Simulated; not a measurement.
**OsRu: strain energy, fitted**

OsRu, P-6m2, a = 2.735 Å, c = 4.328 Å. The structure is a Materials Project entry; whether it is the stable form wasn't checked. The program: PBE, PAW, 420 eV, Γ-centred 18×18×10 mesh on 2 atoms, Gaussian smearing 0.10 eV; no spin polarisation. Series: uniaxial strain along c, with a, b and atoms relaxed; x is the strain in per cent. y is the free energy over the unstrained cell, V0 = 14.021 Å³/atom.

| x (%) | y (meV/atom) |
| --- | --- |
| -4.0 | ? |
| -2.0 | 10.87 |
| 0.0 | 0.00 |
| 2.0 | 10.36 |
| 4.0 | 40.13 |

Task: Fit y = c2 x² + c3 x³ to the other rows, turn c2 into a modulus, and predict the missing energy.

Result: Least squares on the rows shown. y = 2.6502 x² − 0.035412 x³. In eV per unit strain² c2 is 26.50; this is Young's modulus along the axis (E = ½ Y V0 ε²): 2 × 26.50 × 160.2 / (14.021) = 606 GPa. At x = -4.0 the fit asked for gives 44.67 meV/atom. The run gave 44.91 meV/atom, so the fit is 0.24 meV/atom too low, 0.53 % of the span of the series, against an rms of 0.03 meV/atom on the fitted rows. The row lies outside the fitted range. With a term in x⁴ added, a fit to the same known rows (none to spare) predicts 44.21 meV/atom, further off still.

Spin–orbit coupling is left out, which can shift energies with elements as heavy as these.

Wall time of the runs with 2 atoms in the input, where recorded: PBE single point, 7.4 s; PBE cell relaxation (4 runs), 3.5 to 3.7 min each. They ran on one thread (processor not recorded). This isn't a like-for-like benchmark. The program was a development build.
